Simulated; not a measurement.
A run of the program is set up as follows.

File input.yaml:

```yaml
crystal:
  lattice:
    - [2.988, 0.0, 0.0]
    - [0.0, 2.988, 0.0]
    - [0.0, 0.0, 2.988]
  atoms:
    - { symbol: Pd, position: [0.5, 0.5, 0.5] }
    - { symbol: Cu, position: [0.0, 0.0, 0.0] }
hamiltonian:
  xc: pbesol
  pseudopotentials: { kind: paw }
kpoints:
  mp_grid: { grid: [9, 9, 9] }
scf:
  occupations: { method: fermi_dirac, width: 0.05 }
output:
  forces: true
  stress: true
  eigenvalues: true
relax:
  f_tol: 0.01
  max_steps: 40
  cell: { stress_tol: 0.05 }
```

Potentials or basis: built-in PAW.

Command:

```bash
$ dft run input.yaml --threads 2 --pin off --max-ram 5632MiB --backend cpu --events-out ev --progress --plain --runs-dir out
```

(1) What does it give for the space group after relaxing (to 0.05 Å)?

(2) Predict the band gap on the k mesh.

(3) Estimate the relaxed cell.

(4) Estimate the relaxed volume.

## Answers

(1) Pm-3m (No. 221).

(2) none (metal or under the smearing width).

(3) a = 2.962 Å, b = 2.962 Å, c = 2.962 Å, α = 90.00°, β = 90.00°, γ = 90.00°.

(4) 12.99 Å³/atom.

Caveat: the PAW data sets come from PBE, with cores solved anew for the run's functional, which leaves a small shift of forces and pressure.

The PBEsol cell relaxation behind this (2 atoms in its input) took 1.6 s (wall time) on 2 threads of Intel Xeon 6975P-C (Granite Rapids), with a peak memory of 0.35 GiB. The host was shared, and the program was a development build.
